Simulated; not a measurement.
NbRu3 under changes of volume

One of the cells (15.028 Å³/atom); the others are scaled copies at fixed shape and fractional positions:

```xyz
4
Lattice="2.7751 0.0000 0.0000 -1.3875 2.4033 0.0000 0.0000 0.0000 9.0133" Properties=species:S:1:pos:R:3 pbc="T T T"
Ru    0.0000    1.6022    2.1190
Ru    0.0000    1.6022    6.8943
Ru    0.0000    0.0000    0.0000
Nb    0.0000    0.0000    4.5066
```

The cell comes from a database or a generator and needn't be the stable form of this composition.

```yaml
Program: an electronic-structure code
Functional: PBE
Potentials_or_basis: built-in PAW
Cutoff: "420 eV (not typed: the program's choice for these potentials)"
k_mesh: 11 × 11 × 3
Occupations: fermi-dirac, width 0.05 eV
Spin: no spin polarisation
```

| volume (Å³/atom) | energy over the lowest point (meV/atom) | pressure (GPa) | largest force (eV/Å) |
| --- | --- | --- | --- |
| 14.126 | ? | ? | ? |
| 14.427 | 8.73 | 7.7 | 0.012 |
| 14.727 | 0.00 | 1.8 | 0.069 |
| 15.028 | 1.68 | -3.4 | 0.141 |
| 15.328 | 12.62 | -8.0 | 0.205 |
| 15.629 | 31.84 | -12.2 | 0.261 |
| 15.930 | 58.41 | -15.9 | 0.311 |

Task: What does the run at 14.126 Å³/atom give?

Result: Energy over the lowest point 29.12 meV/atom; pressure 14.3 GPa; largest force 0.103 eV/Å.

Worked out: A Birch-Murnaghan fit of order 3 (a polynomial in V^(-2/3)) to the other rows has its minimum at 14.83 Å³/atom with B0 = V·E''(V) = 264 GPa and B' = 4.8 at fixed shape and positions, which overstates the stiffness. It gives 29.25 meV/atom at 14.126 Å³/atom, against the run's 29.12, and -dE/dV = 14.3 GPa, against 14.3.

Energies are extrapolated to zero smearing.

Timing: 7 timed runs behind this (PBE single point; inputs of 4 atoms) needed 1.3 to 2 s of wall time each (median 1.4 s), on 2 threads of Intel Xeon Gold 6455B (Sapphire Rapids). Launch command: `dft run input.yaml --threads 2 --pin off --max-ram 5120MiB --backend cpu --events-out ev --progress --plain --runs-dir out`. The hosts were shared, so the times are rough. The program was a development build.
